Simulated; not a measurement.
## LDA, PBE, PBEsol and r²SCAN on SrCd

```
Sr Cd
1.0
     4.00300    0.00000    0.00000
     0.00000    4.00300    0.00000
     0.00000    0.00000    4.00300
Sr Cd
1 1
Direct
  0.50000 0.50000 0.50000
  0.00000 0.00000 0.00000
```

Atoms are numbered in the order listed.

The conventional cell has a = 4.003 Å, b = 4.003 Å, c = 4.003 Å, α = 90.00°, β = 90.00°, γ = 90.00°. Around Sr (atom 1) lie 8 Cd at 3.47 Å. Around Cd (atom 2) lie 8 Sr at 3.47 Å.

The cell is COD entry 2310286, as deposited and not checked against the literature; nothing was relaxed.

One fixed cell is solved with several functionals by full-potential LAPW, scalar-relativistically. A positive pressure means that the functional wants a larger cell.

Sampling and basis: a Γ-centred 10×10×10 k mesh, Fermi–Dirac smearing of 0.08 eV, basis error target 0.5 meV/atom, no spin polarisation.

Problem. One of the runs gave P (GPa) = 0.88, lowest level at Γ above −25 eV, from the valence-band top or, without a gap, the Fermi level (eV) = -18.44. Which setting was it?
A. PBEsol
B. r²SCAN
C. PBE
D. LDA

Solution. B. The full set:
```json
{"setting": "PBE", "P (GPa)": "1.42", "lowest level at Γ above −25 eV, from the valence-band top or, without a gap, the Fermi level (eV)": "-17.70"}
{"setting": "LDA", "P (GPa)": "-2.06", "lowest level at Γ above −25 eV, from the valence-band top or, without a gap, the Fermi level (eV)": "-17.61"}
{"setting": "PBEsol", "P (GPa)": "-0.45", "lowest level at Γ above −25 eV, from the valence-band top or, without a gap, the Fermi level (eV)": "-17.60"}
{"setting": "r²SCAN", "P (GPa)": "0.88", "lowest level at Γ above −25 eV, from the valence-band top or, without a gap, the Fermi level (eV)": "-18.44"}
```

Timing: 4 timed runs behind this (inputs of 2 atoms) took 12 to 27 s of wall time each, on one thread (processor not recorded). Launch command of the longest: `dft run input.yaml --threads 1 --pin off --max-ram 2048MiB --backend cpu --events-out ev --progress --plain --runs-dir out`. The program was a development build.
